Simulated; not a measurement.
Input file:

```yaml
crystal:
  lattice:
    - [3.6070023544, 0.0, 0.0]
    - [0.0, 3.6070023544, 0.0]
    - [0.0, 0.0, 5.0424579183]
  atoms:
    - { symbol: Fe, position: [0.0, 0.0, 0.0] }
    - { symbol: Fe, position: [0.5, 0.5, 0.0] }
    - { symbol: S, position: [0.5, 0.0, 0.2429414077] }
    - { symbol: S, position: [0.0, 0.5, 0.7570585923] }
basis:
  ecutwfc: 420
kpoints:
  mp_grid: { grid: [12, 12, 10] }
hamiltonian:
  xc: pbe
  dispersion: d3bj
scf:
  occupations: { method: gaussian, width: 0.1 }
output:
  forces: true
  stress: true
  eigenvalues: true
relax:
  adjacent_minimum: "off"
  f_tol: 0.01
  max_steps: 30
  cell: { stress_tol: 0.1, fix: [volume] }
```

Command:
```bash
dft run input.yaml --threads 1 --pin off --max-ram 2560MiB --backend cpu --events-out ev --progress --plain --runs-dir out
```

All numbers below come from an electronic-structure code, DFT PBE+D3(BJ), scalar-relativistic, plane waves, PAW.

Abridged output (iterations and final results):

```
SCF iter   1: F=—  HF=-10768.334978 eV  |F-HF|=—  |Δ(HF+E_count)|=         —  Δρ=5.31e-3  dr2=7.90e-3  ethr=1.77e-3  ⟨swp⟩=5.1  Hψ=18931  notcnv=0
SCF iter   2: F=—  HF=-10768.335720 eV  |F-HF|=—  |Δ(HF+E_count)|=   7.43e-4  Δρ=4.56e-3  dr2=8.20e-3  ethr=1.80e-5  ⟨swp⟩=2.2  Hψ=10180  notcnv=0  defer=10
SCF iter   3: F=—  HF=-10768.332615 eV  |F-HF|=—  |Δ(HF+E_count)|=   3.11e-3  Δρ=1.63e-3  dr2=1.35e-3  ethr=1.80e-5  ⟨swp⟩=2.8  Hψ=8553  notcnv=0  defer=10
SCF iter   4: F=—  HF=-10768.332472 eV  |F-HF|=—  |Δ(HF+E_count)|=   1.43e-4  Δρ=3.18e-4  dr2=2.81e-5  ethr=3.06e-6  ⟨swp⟩=2.0  Hψ=5669  notcnv=0  defer=10
SCF iter   5: F=—  HF=-10768.332485 eV  |F-HF|=—  |Δ(HF+E_count)|=   1.25e-5  Δρ=4.88e-5  dr2=1.09e-6  ethr=6.39e-8  ⟨swp⟩=2.0  Hψ=6287  notcnv=0  defer=10
SCF iter   6: F=-10768.332485 eV  HF=-10768.332485 eV  |F-HF|=1.35e-8  |Δ(HF+E_count)|=   4.43e-7  Δρ=1.46e-5  dr2=8.57e-8  ethr=2.27e-10  ⟨swp⟩=7.1  Hψ=21662  notcnv=0
SCF 1 converged in 6 iterations: F = -10768.332485 eV  dr2 = 8.57e-8
relax step   1: F+E_penalty+E_count = -10768.33248526 eV  Δ(F+E_penalty+E_count) = +0.000e0 eV  max|allowed force component| = 4.275e-1 eV/Å  Δτ_max = 0.0000 Å  P = -4.629 GPa  Ω = 65.605 Å³  fix = [volume]  reactions: volume -4.629 GPa (6 SCF iters, dr2 threshold 1.00e-7 eV, accepted)
Basis set: ecut = 420 eV, 1277 PW (Γ), exchange–correlation on 50×50×72 points (8 copies of the dense FFT grid, shifted against one another)
Initial density: handed on by an earlier stage of this run
Initial wavefunctions: those handed on with the density
SCF iter   1: F=—  HF=-10768.347285 eV  |F-HF|=—  |Δ(HF+E_count)|=         —  Δρ=1.27e-3  dr2=6.08e-4  ethr=1.45e-6  ⟨swp⟩=2.1  Hψ=24943  notcnv=0
SCF iter   2: F=—  HF=-10768.347210 eV  |F-HF|=—  |Δ(HF+E_count)|=   7.47e-5  Δρ=5.60e-4  dr2=1.64e-4  ethr=1.38e-6  ⟨swp⟩=2.0  Hψ=6698  notcnv=0
SCF iter   3: F=—  HF=-10768.347141 eV  |F-HF|=—  |Δ(HF+E_count)|=   6.94e-5  Δρ=3.67e-4  dr2=7.01e-5  ethr=3.72e-7  ⟨swp⟩=2.0  Hψ=6845  notcnv=0
SCF iter   4: F=—  HF=-10768.347131 eV  |F-HF|=—  |Δ(HF+E_count)|=   9.81e-6  Δρ=7.31e-5  dr2=1.57e-6  ethr=1.59e-7  ⟨swp⟩=2.0  Hψ=5574  notcnv=0
SCF iter   5: F=-10768.347131 eV  HF=-10768.347131 eV  |F-HF|=5.45e-9  |Δ(HF+E_count)|=   4.98e-7  Δρ=1.04e-5  dr2=4.34e-8  ethr=9.09e-10  ⟨swp⟩=6.0  Hψ=20324  notcnv=0
SCF 2 converged in 5 iterations: F = -10768.347131 eV  dr2 = 4.34e-8
relax step   2: F+E_penalty+E_count = -10768.34713050 eV  Δ(F+E_penalty+E_count) = -1.465e-2 eV  max|allowed force component| = 1.850e-1 eV/Å  Δτ_max = 0.0174 Å  P = -2.930 GPa  Ω = 65.605 Å³  fix = [volume]  reactions: volume -2.930 GPa (5 SCF iters, dr2 threshold 4.00e-7 eV, accepted)
Basis set: ecut = 420 eV, 1261 PW (Γ), exchange–correlation on 50×50×72 points (8 copies of the dense FFT grid, shifted against one another)
SCF iter   1: F=—  HF=-10768.350611 eV  |F-HF|=—  |Δ(HF+E_count)|=         —  Δρ=1.01e-3  dr2=3.95e-4  ethr=9.44e-7  ⟨swp⟩=2.0  Hψ=25508  notcnv=0
SCF iter   2: F=—  HF=-10768.350494 eV  |F-HF|=—  |Δ(HF+E_count)|=   1.17e-4  Δρ=4.50e-4  dr2=1.10e-4  ethr=8.99e-7  ⟨swp⟩=2.0  Hψ=6704  notcnv=0
SCF iter   3: F=—  HF=-10768.350477 eV  |F-HF|=—  |Δ(HF+E_count)|=   1.77e-5  Δρ=2.98e-4  dr2=4.80e-5  ethr=2.50e-7  ⟨swp⟩=2.0  Hψ=6818  notcnv=0
SCF iter   4: F=—  HF=-10768.350470 eV  |F-HF|=—  |Δ(HF+E_count)|=   6.52e-6  Δρ=6.09e-5  dr2=1.12e-6  ethr=1.09e-7  ⟨swp⟩=2.0  Hψ=5570  notcnv=0
SCF iter   5: F=-10768.350470 eV  HF=-10768.350470 eV  |F-HF|=9.05e-9  |Δ(HF+E_count)|=   3.46e-7  Δρ=8.74e-6  dr2=3.67e-8  ethr=9.09e-10  ⟨swp⟩=5.9  Hψ=20111  notcnv=0
SCF 3 converged in 5 iterations: F = -10768.350470 eV  dr2 = 3.67e-8
relax step   3: F+E_penalty+E_count = -10768.35046983 eV  Δ(F+E_penalty+E_count) = -3.339e-3 eV  max|allowed force component| = 1.197e-2 eV/Å  Δτ_max = 0.0136 Å  P = -1.535 GPa  Ω = 65.605 Å³  energy of the carried Pulay correction = +5.674e-18 eV  fix = [volume]  reactions: volume -1.535 GPa (5 SCF iters, dr2 threshold 4.00e-7 eV, accepted)
SCF iter   1: F=—  HF=-10768.350547 eV  |F-HF|=—  |Δ(HF+E_count)|=         —  Δρ=5.12e-5  dr2=7.24e-7  ethr=2.07e-9  ⟨swp⟩=3.0  Hψ=23093  notcnv=0
SCF iter   2: F=—  HF=-10768.350479 eV  |F-HF|=—  |Δ(HF+E_count)|=   6.81e-5  Δρ=1.74e-5  dr2=2.34e-7  ethr=1.65e-9  ⟨swp⟩=2.0  Hψ=6717  notcnv=0
SCF iter   3: F=—  HF=-10768.350479 eV  |F-HF|=—  |Δ(HF+E_count)|=   5.94e-8  Δρ=4.53e-6  dr2=1.96e-8  ethr=5.31e-10  ⟨swp⟩=2.0  Hψ=6413  notcnv=0
SCF iter   4: F=-10768.350479 eV  HF=-10768.350479 eV  |F-HF|=3.02e-9  |Δ(HF+E_count)|=   5.99e-9  Δρ=2.39e-6  dr2=2.86e-9  ethr=2.03e-11  ⟨swp⟩=4.9  Hψ=16792  notcnv=0
SCF 4 converged in 4 iterations: F = -10768.350479 eV  dr2 = 2.86e-9
relax step   4: F+E_penalty+E_count = -10768.35047922 eV  Δ(F+E_penalty+E_count) = -9.386e-6 eV  max|allowed force component| = 3.135e-4 eV/Å  Δτ_max = 0.0007 Å  P = -1.603 GPa  Ω = 65.605 Å³  energy of the carried Pulay correction = +5.674e-18 eV  fix = [volume]  reactions: volume -1.603 GPa (4 SCF iters, dr2 threshold 8.95e-9 eV, accepted)
Basis set: ecut = 420 eV, 1261 PW (Γ), exchange–correlation on 48×48×72 points (8 copies of the dense FFT grid, shifted against one another)
Initial wavefunctions: pseudopotential atomic-orbital guess (no wavefunctions were taken with the density)
SCF iter   1: F=—  HF=-10768.348438 eV  |F-HF|=—  |Δ(HF+E_count)|=         —  Δρ=4.12e-4  dr2=2.72e-6  ethr=2.20e-7  ⟨swp⟩=3.0  Hψ=31646  notcnv=0
SCF iter   2: F=—  HF=-10768.350513 eV  |F-HF|=—  |Δ(HF+E_count)|=   2.08e-3  Δρ=7.62e-5  dr2=4.21e-6  ethr=6.18e-9  ⟨swp⟩=2.2  Hψ=6962  notcnv=0
SCF iter   3: F=—  HF=-10768.350513 eV  |F-HF|=—  |Δ(HF+E_count)|=   1.77e-7  Δρ=6.44e-5  dr2=2.37e-6  ethr=6.18e-9  ⟨swp⟩=2.6  Hψ=7532  notcnv=0
SCF iter   4: F=—  HF=-10768.350513 eV  |F-HF|=—  |Δ(HF+E_count)|=   3.26e-7  Δρ=1.79e-5  dr2=2.36e-7  ethr=5.39e-9  ⟨swp⟩=2.1  Hψ=5827  notcnv=0
SCF iter   5: F=—  HF=-10768.350513 eV  |F-HF|=—  |Δ(HF+E_count)|=   3.46e-8  Δρ=5.42e-6  dr2=1.63e-8  ethr=5.37e-10  ⟨swp⟩=2.1  Hψ=5770  notcnv=0
SCF iter   6: F=—  HF=-10768.350513 eV  |F-HF|=—  |Δ(HF+E_count)|=   3.64e-9  Δρ=6.63e-7  dr2=3.86e-10  ethr=3.70e-11  ⟨swp⟩=2.1  Hψ=6037  notcnv=0
SCF iter   7: F=-10768.350513 eV  HF=-10768.350513 eV  |F-HF|=7.28e-12  |Δ(HF+E_count)|=  8.19e-11  Δρ=1.26e-7  dr2=8.71e-12  ethr=1.00e-12  ⟨swp⟩=4.3  Hψ=15209  notcnv=0
SCF 5 converged in 7 iterations: F = -10768.350513 eV  dr2 = 8.71e-12
SCF converged after 7 iterations
Free energy (F): -10768.350513 eV
Harris-Foulkes:  -10768.350513 eV  (|F-HF|=7.28e-12)
Internal energy: -10768.341188 eV  (E = F + TS)
E sigma→0 (E₀):  -10768.345850 eV
Entropy (-TS):   -0.009325 eV (-2.331 meV/atom)
Fermi energy:    10.065758 eV
--- Per-component energies (eV) ---
  E_band       = -668.862191
  E_kinetic    = 930.342557
  E_local      = -7791.866685  (includes V_loc(G=0)·N_el)
  E_nonlocal   = 488.598631
  E_hartree    = 3396.087712
  E_xc         = -433.200447
  E_vxc        = -482.944394  (∫ρ·V_xc dr)
  E_paw        = -3931.381588  (= ΣΔE_a)
  E_vpaw       = -605.169186  (= ΣTr[D̂ρ^β])
  E_aug_tail   = 0.001759  (compensation charges beyond the density's cutoff)
  E_ewald      = -3425.710199
  E_disp       = -1.212928  (pairwise vdW)
  E_smearing   = -0.009325  (= −TS)
--- Forces (eV/Å), atoms counted from 1 ---
  atom   1  Fe     0.00000000     0.00000000     0.00000000
  atom   2  Fe     0.00000000     0.00000000     0.00000000
  atom   3  S      0.00000000     0.00000000     0.00027978
  atom   4  S      0.00000000     0.00000000    -0.00027978
--- Stress (GPa, compression-positive) ---
       -1.604369       0.000000       0.000000
        0.000000      -1.604369       0.000000
        0.000000       0.000000      -1.580722
  P = ⅓ Tr σ = -1.5965 GPa (-15.965 kbar)
--- Band table (eV; the first three rows and the last of 168) ---
  k-point 0: bands = ["-76.7490", "-76.6966", "-43.0515", "-43.0515", "-42.8407", "-42.8407", "-42.6572", "-42.6030", "-5.0870", "-3.5643", "3.7763", "4.9990", "5.1917", "5.1917", "5.9575", "5.9575", "6.8019", "9.3560", "9.7504", "10.0241", "10.3490", "10.3490", "11.0291", "11.3990", "12.7744", "12.7744", "13.7790"]
  k-point 1: bands = ["-76.7490", "-76.6966", "-43.0515", "-43.0515", "-42.8407", "-42.8407", "-42.6572", "-42.6030", "-5.0666", "-3.5935", "3.7912", "4.9870", "5.1745", "5.1745", "5.9794", "5.9794", "6.8021", "9.3649", "9.7645", "10.0238", "10.3579", "10.3579", "11.0291", "11.3314", "12.7347", "12.7347", "13.9561"]
  k-point 2: bands = ["-76.7490", "-76.6966", "-43.0515", "-43.0515", "-42.8407", "-42.8407", "-42.6572", "-42.6030", "-5.0093", "-3.6736", "3.8328", "4.9522", "5.1331", "5.1331", "6.0328", "6.0328", "6.8028", "9.3884", "9.7957", "10.0229", "10.3825", "10.3825", "11.0291", "11.2011", "12.6321", "12.6321", "14.3970"]
  k-point 167: bands = ["-76.7224", "-76.7224", "-43.0844", "-43.0844", "-42.8188", "-42.8188", "-42.6289", "-42.6289", "-3.4982", "-3.4982", "3.6470", "3.6470", "5.3726", "5.3726", "6.4049", "6.4049", "8.1063", "8.1063", "8.1943", "8.1943", "9.3142", "9.3142", "9.6996", "9.6996", "11.3356", "11.3356", "16.9956"]
--- Relaxed structure (4 steps of the walk, 4 accepted, 1 SCFs on fresh bases) ---
  F+E_penalty+E_count = -10768.35051290 eV   max|allowed force component| = 2.798e-4 eV/Å   (the final SCF, on the basis selected at the relaxed cell)
  cell:  # Å, volume = 65.6047 Å³
    - [3.57780775, 0.0, 0.0]
    - [0.0, 3.57780775, 0.0]
    - [0.0, 0.0, 5.12508568]
  atoms:
    - { symbol: Fe, position: [0.0, 0.0, 0.0] }
    - { symbol: Fe, position: [0.5, 0.5, 0.0] }
    - { symbol: S, position: [0.5, 0.0, 0.23693856] }
    - { symbol: S, position: [0.0, 0.5, 0.76306143] }
```

The relaxation met its thresholds.

It took 45 s on 1 thread of Intel(R) Xeon(R) 6975P-C (Granite Rapids), with other jobs on the host, peak memory 0.57 GiB.